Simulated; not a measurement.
## TiAu: the effect of functional

Crystal: TiAu.

```xyz
2
Lattice="3.2100 0.0000 0.0000 0.0000 3.2100 0.0000 0.0000 0.0000 3.2100" Properties=species:S:1:pos:R:3 pbc="T T T"
Au    0.0000    0.0000    0.0000
Ti    1.6050    1.6050    1.6050
```

Measurements of this composition are mostly on another form, of space group No. 51.

The cell isn't the ideal one: volume scaled by 0.96.

Alike in all runs:

```yaml
Program: an electronic-structure code
Task: single point
Potentials_or_basis: all-electron LAPW, scalar-relativistic
Basis_error_allowed: 0.001 eV/atom
k_mesh: 8 × 8 × 8
Occupations: fermi-dirac, width 0.05 eV
Spin: no spin polarisation
```

One run gave: pressure -3.4 GPa. Which functional did it use?
A. r2SCAN
B. LDA
C. PBEsol

B.

```csv
functional,cutoff,pressure (GPa)
LDA,251 eV (chosen from the basis error),-3.4
PBEsol,252 eV (chosen from the basis error),1.1
r2SCAN,252 eV (chosen from the basis error),4.9
```

Run times: 3 timed runs behind this (inputs of 2 atoms) needed 28 to 37 s of wall time each, on one thread of Intel Xeon at 2.5 GHz (Skylake/Cascade Lake). The hosts were shared, and the program was a development build.
